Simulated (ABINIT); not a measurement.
Write the native input for ABINIT 10.8.3 (patched build) that does the following.

```
Task                : single point
Functional          : PBE
Potentials or basis : JTH PAW PBE v2.0
Cutoff              : 707 eV
k mesh              : 8 × 8 × 6
Occupations         : fermi-dirac, width 0.05 eV
Spin                : collinear spin, ferrimagnetic start
Starting moments    : [0.6, -2.0] μB
Fine-grid cutoff    : 1306.15 eV
```

Crystal: MnIr.

```xyz
2
Lattice="2.7259 0.0000 0.0000 0.0000 2.7259 0.0000 0.0000 0.0000 3.6430" Properties=species:S:1:pos:R:3 pbc="T T T"
Ir    0.0000    0.0000    0.0000
Mn    1.3629    1.3629    1.8215
```

The input as run:

run.abi

```
# Pseudopotentials
pp_dirpath "./"
pseudos "Ir.GGA_PBE-JTH.xml, Mn.GGA_PBE-JTH.xml"

# Structure
acell 3*1.0 Angstrom
rprim
     2.7258966415     0.0000000000     0.0000000000
     0.0000000000     2.7258966415     0.0000000000
     0.0000000000     0.0000000000     3.6430000000
ntypat 2
znucl 77 25
natom 2
typat 1 2
xred
     0.0000000000     0.0000000000     0.0000000000
     0.5000000000     0.5000000000     0.5000000000

# Plane-wave basis
ecut 26.0
pawecutdg 48.0
pawxcdev 0

# k points
kptopt 1
ngkpt 8 8 6
nshiftk 1
shiftk 0.0 0.0 0.0

# Exchange and correlation
ixc 11

# Bands and occupations
nband 21
occopt 3
tsmear 0.05 eV

# Spin
nsppol 2
spinat
     0.0000000000     0.0000000000     0.6000000000
     0.0000000000     0.0000000000    -2.0000000000

# SCF cycle
nstep 100
tolvrs 1.0e-9

# Output
iomode 3
prtwf 0
prteig 0
prtebands 0
prtden 1
prtvha 1
prtvclmb 1
prtpot 1
```

Potentials or basis: JTH PAW PBE v2.0.

Command:

```sh
$ abinit run.abi > log 2>&1
```

It gave:

| Quantity | Value |
| --- | --- |
| Pressure | -10.8 GPa |
| Band gap on the k mesh | none (metal or under the smearing width) |
| Net moment | -1.46 μB per cell |
| Site moments | Ir +0.17; Mn -1.58 μB |
| Valence electrons inside the program's atomic spheres | Ir 13.55; Mn 13.20 |

Caveat: small starting moments can end in a higher magnetic state in this program.

Wall time 2.4 min on 1 thread of Arm Neoverse V1 (shared host), peak memory 0.2 GiB.
